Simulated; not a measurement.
# MoS2: relaxation of the atoms with PBE

Aim: the relaxation of the atoms of MoS2 with PBE.

Everything below comes from runs of the program. Logs are shortened: lines on timing, memory, paths and dates and some standing lists are left out, and cuts for length are marked.

### Step 1. The cell of the first run

The cell holds a slab with vacuum, 12 atoms: a = 3.184 Å, b = 3.156 Å, c = 34.479 Å, α = 90.00°, β = 90.00°, γ = 119.14°.

### Step 2. Relaxation of the atoms, PBE (strained by +2 %)

The input, input.yaml:

```yaml
crystal:
  lattice:
    - [3.1837189491, 0.0318371895, 0.0]
    - [-1.5642876596, 2.7412628937, 0.0]
    - [0.0, 0.0, 34.47923848]
  atoms:
    - { symbol: Mo, position: [0.3333333333, 0.6666666667, 0.09355563] }
    - { symbol: Mo, position: [0.3333333333, 0.6666666667, 0.72090303] }
    - { symbol: Mo, position: [0.6666666667, 0.3333333333, 0.27909697] }
    - { symbol: Mo, position: [0.6666666667, 0.3333333333, 0.90644437] }
    - { symbol: S, position: [0.6666666667, 0.3333333333, 0.0485463] }
    - { symbol: S, position: [0.6666666667, 0.3333333333, 0.67591175] }
    - { symbol: S, position: [0.3333333333, 0.6666666667, 0.23408966] }
    - { symbol: S, position: [0.3333333333, 0.6666666667, 0.86143131] }
    - { symbol: S, position: [0.6666666667, 0.3333333333, 0.13856869] }
    - { symbol: S, position: [0.6666666667, 0.3333333333, 0.76591034] }
    - { symbol: S, position: [0.3333333333, 0.6666666667, 0.32408825] }
    - { symbol: S, position: [0.3333333333, 0.6666666667, 0.9514537] }
hamiltonian:
  xc: pbe
  pseudopotentials: { kind: paw }
kpoints:
  mp_grid: { grid: [7, 7, 1] }
scf:
  occupations: { method: fermi_dirac, width: 0.05 }
output:
  forces: true
  stress: true
  eigenvalues: true
relax:
  f_tol: 0.01
  max_steps: 40
```

Potentials or basis: built-in PAW.

Launch:

```bash
> dft run input.yaml --threads 4 --pin off --max-ram 11264MiB --backend cpu --events-out ev --progress --plain --runs-dir out
```

Output:

```text
Warning: output.stress: scf.convergence.dr2_threshold = 1e-7 eV (the SCF's general default) is looser than the 1.2e-9 eV advised for a printed stress (1e-10 eV for each atom of the cell: 12). What an SCF threshold leaves in a stress goes as its square root, and in the free energy as the threshold itself, and one threshold admits the most on a small cell: of the crystals measured, under no hybrid functional and no lock of the moments, on runs that ended without the residual-converged pass, on stresses that held no estimate of that error, the worst erred by over 100 MPa in a component at 1e-7 eV an atom and by under 5 at 1e-10. Every solve of this run answers to scf.convergence.dr2_threshold, and the tensor of one is reported: a single SCF on the reported geometry and on this run's grids (its basis.xc_grid and basis.ecutrho_ratio typed), with scf.convergence.dr2_threshold at 1.2e-9 eV or tighter, prints it and tightens no other solve. Else set scf.convergence.dr2_threshold to 1.2e-9 eV or tighter. The threshold is an SCF's pass mark: one that does not reach it within its budget of iterations ends unconverged, or closes short of it on a stop that the run arms, and scf.convergence.dr2_threshold's page says what that costs each kind of run
Warning: RAYON_NUM_THREADS=4 ignored (pool sized by the plan → 4); use --threads N
Engine: dft, aarch64-unknown-linux-gnu
Pseudopotentials: kind: paw
Pseudopotential: Mo, paw, valence charge 14, recommended cutoff 420 eV (normal), Mo.paw
Pseudopotential: S, paw, valence charge 6, recommended cutoff 420 eV (normal), S.paw
Functional definition: PBE
  parameter kappa = 0.804
  parameter beta = 0.06672455060314922
  exchange = pbe_x(kappa = kappa, mu = beta*pi^2/3)
  correlation = pbe_c(beta = beta)
Crystal: 12 atoms, lattice volume = 302.632 Å³
Basis set: ecut = 420 eV, 5943 PW (Γ), exchange–correlation on 48×48×480 points (8 copies of the dense FFT grid, shifted against one another)
Bands: 64, of which v1, the nominal top of the filled ones, is band 52 counted from 1 (51 counted from 0)
Symmetry: 2 space group operations
Space group: P-1 (ITA 2), of the structure as read, at distance tolerance 6.7e-5 Å
[... 166 lines left out ...]
  atom   7  S      0.00007285    -0.00000332     0.00017963
  atom   8  S      0.00007528    -0.00000422    -0.00001230
  atom   9  S     -0.00007528     0.00000422     0.00001230
  atom  10  S     -0.00007285     0.00000332    -0.00017963
  atom  11  S      0.00007030    -0.00000305    -0.00001992
  atom  12  S      0.00008237    -0.00000406    -0.00035649
  max |Σ_I F_I| component: 0.00e0 eV/Å
--- Stress (GPa, compression-positive) ---
        0.095884      -1.152184       0.000034
       -1.152184       0.139997       0.000001
        0.000034       0.000001       0.002352
  P = ⅓ Tr σ = 0.0794 GPa (0.794 kbar)
--- Band table (eV; the first three rows and the last of 25) ---
  k-point 0: bands = ["-55.3568", "-55.3568", "-55.3563", "-55.3563", "-29.4921", "-29.4921", "-29.4916", "-29.4916", "-29.3023", "-29.3023", "-29.3018", "-29.3018", "-29.2704", "-29.2704", "-29.2699", "-29.2699", "-8.5746", "-8.5686", "-8.5625", "-8.5573", "-7.2780", "-7.2673", "-7.2562", "-7.2465", "-0.1543", "-0.1086", "-0.0571", "-0.0111", "2.8041", "2.8044", "2.8049", "2.8049", "3.0164", "3.0167", "3.0171", "3.0172", "3.5008", "3.6433", "3.8143", "3.9341", "3.9520", "3.9538", "3.9580", "3.9996", "4.0778", "4.0791", "4.0812", "4.0877", "5.3628", "5.4764", "5.5963", "5.6914", "8.2174", "8.2183", "8.2191", "8.2194", "8.3273", "8.3280", "8.3288", "8.3290", "8.4259", "8.4295", "8.4330", "8.4358"]
  k-point 1: bands = ["-55.3498", "-55.3498", "-55.3493", "-55.3493", "-29.4781", "-29.4781", "-29.4776", "-29.4776", "-29.3598", "-29.3598", "-29.3594", "-29.3594", "-29.3005", "-29.3005", "-29.3001", "-29.3001", "-8.2817", "-8.2758", "-8.2699", "-8.2648", "-7.1559", "-7.1462", "-7.1362", "-7.1275", "0.1651", "0.2095", "0.2597", "0.3046", "2.3128", "2.3141", "2.3156", "2.3167", "2.7060", "2.7657", "2.8283", "2.8786", "3.2176", "3.2183", "3.2188", "3.2191", "3.5873", "3.5883", "3.5891", "3.5896", "4.3410", "4.4049", "4.4907", "4.5793", "5.2348", "5.3014", "5.3667", "5.4153", "7.8245", "7.8710", "7.9298", "7.9939", "8.0393", "8.0793", "8.1019", "8.1160", "8.2226", "8.2252", "8.2283", "8.2314"]
  k-point 2: bands = ["-55.3340", "-55.3340", "-55.3335", "-55.3335", "-29.5149", "-29.5149", "-29.5144", "-29.5144", "-29.4465", "-29.4465", "-29.4460", "-29.4460", "-29.3394", "-29.3394", "-29.3389", "-29.3389", "-7.5440", "-7.5390", "-7.5338", "-7.5295", "-6.8515", "-6.8446", "-6.8376", "-6.8316", "0.4504", "0.4729", "0.4976", "0.5190", "1.6116", "1.6194", "1.6295", "1.6648", "1.6684", "1.7012", "1.7153", "1.7253", "2.8678", "2.8692", "2.8705", "2.8714", "3.9128", "3.9145", "3.9160", "3.9171", "3.9843", "4.0326", "4.0896", "4.1407", "4.6297", "4.6424", "4.6547", "4.6636", "7.6002", "7.6727", "7.7517", "7.7767", "7.7865", "7.7891", "7.8064", "7.8698", "8.5190", "8.5911", "8.6700", "8.7356"]
  k-point 24: bands = ["-55.3250", "-55.3250", "-55.3246", "-55.3246", "-29.5867", "-29.5867", "-29.5862", "-29.5862", "-29.4280", "-29.4280", "-29.4275", "-29.4275", "-29.3790", "-29.3790", "-29.3786", "-29.3786", "-7.0255", "-7.0216", "-7.0177", "-7.0145", "-6.6452", "-6.6406", "-6.6360", "-6.6323", "0.2942", "0.3049", "0.3162", "0.3260", "1.0498", "1.0550", "1.0603", "1.0645", "1.6850", "1.7054", "1.7284", "1.7489", "2.2942", "2.3182", "2.3431", "2.3635", "3.4613", "3.4660", "3.4708", "3.4749", "4.0399", "4.0520", "4.0657", "4.0771", "4.7864", "4.7885", "4.7903", "4.7915", "7.5573", "7.6166", "7.6865", "7.7482", "8.0750", "8.0786", "8.0848", "8.0932", "8.5948", "8.6511", "8.7106", "8.7587"]
--- Relaxed structure (9 steps of the walk, 9 accepted, 0 SCFs on fresh bases) ---
  F+E_penalty+E_count = -27051.25710052 eV   max|allowed force component| = 3.565e-4 eV/Å
  atoms:
    - { symbol: Mo, position: [0.33515538694422714, 0.666496529888486, 0.10659166123617982] }
    - { symbol: Mo, position: [0.33422146562035476, 0.6666144232007297, 0.6790073111317709] }
    - { symbol: Mo, position: [0.6657785343796452, 0.33338557679927033, 0.320992688868229] }
    - { symbol: Mo, position: [0.6648446130557728, 0.33350347011151427, 0.8934083387638201] }
    - { symbol: S, position: [0.670361168000505, 0.3330674248233559, 0.06126145863672082] }
    - { symbol: S, position: [0.6694259299716793, 0.3331851778495854, 0.6336789440461139] }
    - { symbol: S, position: [0.330573304668593, 0.6668145601244133, 0.2756618625359124] }
    - { symbol: S, position: [0.32963903412973455, 0.6669326247138522, 0.8480781460620065] }
    - { symbol: S, position: [0.6703609658702654, 0.3330673752861479, 0.15192185393799348] }
    - { symbol: S, position: [0.669426695331407, 0.3331854398755867, 0.7243381374640876] }
    - { symbol: S, position: [0.3305740700283209, 0.6668148221504149, 0.3663210559538859] }
    - { symbol: S, position: [0.3296388319994952, 0.6669325751766444, 0.938738541363279] }
```

Wall time 84 s (4 threads of Arm Neoverse V1, shared host); peak memory 1 GiB.

Results:

```
Free energy               : -27051.2571 eV
Energy gained by relaxing : 5.5 meV/atom
Ionic steps               : 9
Band gap on the k mesh    : 1.69 eV, indirect (least direct gap 2.06 eV)
```

Step by step:
| step | energy change (eV) | largest force (eV/Å) |
| --- | --- | --- |
| 1 | 0.0000 | 0.2291 |
| 2 | -0.0253 | 0.0783 |
| 3 | -0.0402 | 0.0997 |
| 4 | -0.0514 | 0.0283 |
| 5 | -0.0580 | 0.0117 |
| 6 | -0.0620 | 0.0038 |
| 7 | -0.0643 | 0.0045 |
| 8 | -0.0653 | 0.0014 |
| 9 | -0.0655 | 0.0004 |

Final structure:
```xyz
12
Lattice="3.1837 0.0318 0.0000 -1.5643 2.7413 0.0000 0.0000 0.0000 34.4792" Properties=species:S:1:pos:R:3 pbc="T T T"
Mo    0.0244    1.8377    3.6752
Mo    0.0213    1.8380   23.4117
Mo    1.5981    0.9351   11.0676
Mo    1.5950    0.9354   30.8040
S     1.6132    0.9344    2.1122
S     1.6101    0.9347   21.8488
S     0.0094    1.8384    9.5046
S     0.0062    1.8387   29.2411
S     1.6132    0.9344    5.2381
S     1.6101    0.9347   24.9746
S     0.0094    1.8384   12.6305
S     0.0062    1.8387   32.3670
```

Caveat: odd divisions of the mesh miss points on the zone boundary, where band edges often lie, so the gap on the mesh can be too wide; the thresholds are loose for stress.
